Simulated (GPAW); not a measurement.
Wanted: an ASE script for a GPAW 26.7.0 run.

```yaml
Task: equation of state
Functional: PBE
Potentials_or_basis: GPAW PAW data sets (gpaw-data 1.2.1)
Cutoff: 800 eV
Basis: pw
k_mesh: 7 × 7 × 9
Occupations: fermi-dirac, width 0.05 eV
Spin: no spin polarisation
Maxiter: 150
Eos_scales: "[0.94, 0.96, 0.98, 1.0, 1.02, 1.04, 1.06]"
```

Crystal: CaF2.

```
Ca F
1.0
     3.74957    0.00000    0.00000
     0.00000    3.74957    0.00000
     0.00000    0.00000    3.02289
Ca F
1 2
Direct
  0.00000 0.00000 0.50000
  0.50000 0.00000 0.00000
  0.00000 0.50000 0.00000
```

The cell comes from a database or a generator and needn't be the stable form of this composition.

These files were run (other wordings do the same):

run.py

```python
from ase import Atoms
from ase.eos import EquationOfState
from ase.io import Trajectory
from ase.units import GPa
from gpaw import GPAW, PW

atoms = Atoms(['Ca', 'F', 'F'],
              cell=[[3.749573, 0.0, 0.0],
                    [0.0, 3.749573, 0.0],
                    [0.0, 0.0, 3.022894]],
              scaled_positions=[[0.0, 0.0, 0.5],
                                [0.5, 0.0, 0.0],
                                [0.0, 0.5, 0.0]],
              pbc=True)

traj = Trajectory('eos.traj', 'w')
volumes, energies = [], []
for x in [0.94, 0.96, 0.98, 1.0, 1.02, 1.04, 1.06]:
    a = atoms.copy()
    a.set_cell(atoms.cell * x**(1 / 3), scale_atoms=True)
    calc = GPAW(mode=PW(800),
                xc='PBE',
                kpts={'size': (7, 7, 9), 'gamma': True},
                occupations={'name': 'fermi-dirac', 'width': 0.05},
                nbands=22,
                convergence={'density': 1e-05, 'energy': 1e-05},
                maxiter=150,
                txt=f'eos-{x:.2f}.txt')
    a.calc = calc
    energies.append(a.get_potential_energy(force_consistent=True))
    volumes.append(a.get_volume())
    p = -a.get_stress()[:3].mean() / GPa
    calc.write(f'eos-{x:.2f}.gpw')
    traj.write(a)
    print(f'{x:.2f} {volumes[-1]:10.4f} A^3 {energies[-1]:14.6f} eV {p:9.3f} GPa', flush=True)

v0, e0, B = EquationOfState(volumes, energies, eos='birchmurnaghan').fit()
print(f'V0 = {v0:.4f} A^3, E0 = {e0:.6f} eV, B0 = {B / GPa:.2f} GPa')
```

Potentials or basis: GPAW PAW data sets (gpaw-data 1.2.1), pw.

Command:

```bash
$ OMP_NUM_THREADS=1 python run.py
```

Results of the run:

The equilibrium volume is 14.21 Å³/atom and the bulk modulus at fixed shape and positions is 74 GPa. The pressure derivative of the bulk modulus is 4.2.

Caveat: the cell was scaled at fixed shape and fractional positions, which overstates the stiffness of a crystal with free parameters, most of all of layers and chains.

It took 2.4 min on 1 thread of AMD EPYC 7B13 (Zen 3), with other jobs on the host, peak memory 0.35 GiB.
